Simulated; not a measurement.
## ScF3: the effect of functional

ScF3:

```
Sc F
1.0
     3.93054    0.00000    0.00000
     0.00000    3.93054    0.00000
     0.00000    0.00000    3.93054
Sc F
1 3
Direct
  0.00000 0.00000 0.00000
  0.00000 0.00000 0.50000
  0.00000 0.50000 0.00000
  0.50000 0.00000 0.00000
```

The cell isn't the ideal one: volume scaled by 0.94.

Alike in all runs:

| Property | Result |
| --- | --- |
| Program | unnamed code |
| Task | single point |
| Potentials or basis | all-electron LAPW, scalar-relativistic |
| Cutoff | 370 eV (chosen from the basis error) |
| Basis error allowed | 0.002 eV/atom |
| k mesh | 7 × 7 × 7 |
| Occupations | fermi-dirac, width 0.05 eV |
| Spin | no spin polarisation |

Task: One run gave: gap on the mesh 7.43 eV; pressure 8.6 GPa. Which functional did it use?
A. LDA
B. r2SCAN
C. PBEsol

Result: B.

| functional | gap on the mesh (eV) | pressure (GPa) |
| --- | --- | --- |
| LDA | 6.55 | 3.7 |
| PBEsol | 6.64 | 7.6 |
| r2SCAN | 7.43 | 8.6 |

Caveats: an odd mesh through Γ misses points on the zone boundary, where band edges often lie.

Wall-clock times with 4 atoms in the input: PBEsol single point, 8.5 s; LDA single point, 9.2 s; r2SCAN single point, 10 s. They ran on 2 threads of Arm Neoverse V1. This isn't a like-for-like benchmark. The hosts were shared, and the program was a development build.
